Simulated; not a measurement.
# An input for NiO

We look at NiO: an experimental structure (space group Fm-3m), with 2 atoms per cell. Source: COD entry 1010093, which need not be the ambient phase.

The calculation used DFT, PBEsol+U, PAW, plane waves, scalar-relativistic (development build ahead of 0.2.0).

```yaml
crystal:
  lattice:
    - [0.0, 2.0842, 2.0842]
    - [2.0842, 0.0, 2.0842]
    - [2.0842, 2.0842, 0.0]
  atoms:
    - { symbol: Ni, position: [0.5, 0.5, 0.5], spin: 2.0 }
    - { symbol: O, position: [0.0, 0.0, 0.0] }
magnetization:
  spin_polarized: true
hamiltonian:
  xc: pbesol
  pseudopotentials: { kind: paw }
  hubbard: { sites: [{ species: Ni, l: d, u_eff: 6.2 }] }
basis:
  ecutwfc: 420
kpoints:
  mp_grid: { grid: [8, 8, 8] }
scf:
  occupations: { method: fixed }
  lower_state_search: "off"
  max_iter: 70
output:
  forces: true
  stress: true
```

A semilocal functional without U tends to delocalise d and f electrons, and can give a metal where the real compound is an insulator. Gaps of semilocal functionals run low against measured ones. With one magnetic atom in the cell its copies can only be parallel; orders in a larger cell may lie lower. Only one magnetic start was run, with no search, so the state need not be the lowest.

Launched as:
```sh
dft run input.yaml --threads 2 --pin off --max-ram 5120MiB --backend cpu --events-out ev --progress --plain --runs-dir out
```

Machine: 2 threads of Intel(R) Xeon(R) 6975P-C (Granite Rapids), on a shared host.

Task: Does the program run this input?

Result: No, it refuses it: inconsistent input (scf.occupations.method, magnetization): a σ = 0 step fill (method: fixed, or a smearing width below the step floor) with no hard lock on the total moment puts the same N_el/2 bands in each spin channel, which gives a total moment of zero, but the starting moments sum to +2.0000 μB; make the starting moments (crystal.atoms[].spin / magnetization.per_species / magnetization.initial_magnetization) sum to zero, or set magnetization.spin_locking.lock_magnetization: hard with an even integer magnetization.initial_magnetization, or use a smearing method with a finite width, such as fermi_dirac

Task: What has to change?

Result: The setting at fault is “fixed occupations”: with Fermi–Dirac smearing of 0.02 eV and the automatic number of bands the same cell converges in 12 iterations, spin-polarised, site moments Ni1 1.71, O2 0.22 μB, total 2.00 μB per cell, a gap of 1.98 eV on the k-mesh. Changes that cure it: Fermi–Dirac smearing of 0.1 eV (12 iterations, free energy unchanged, zero-width estimate unchanged).
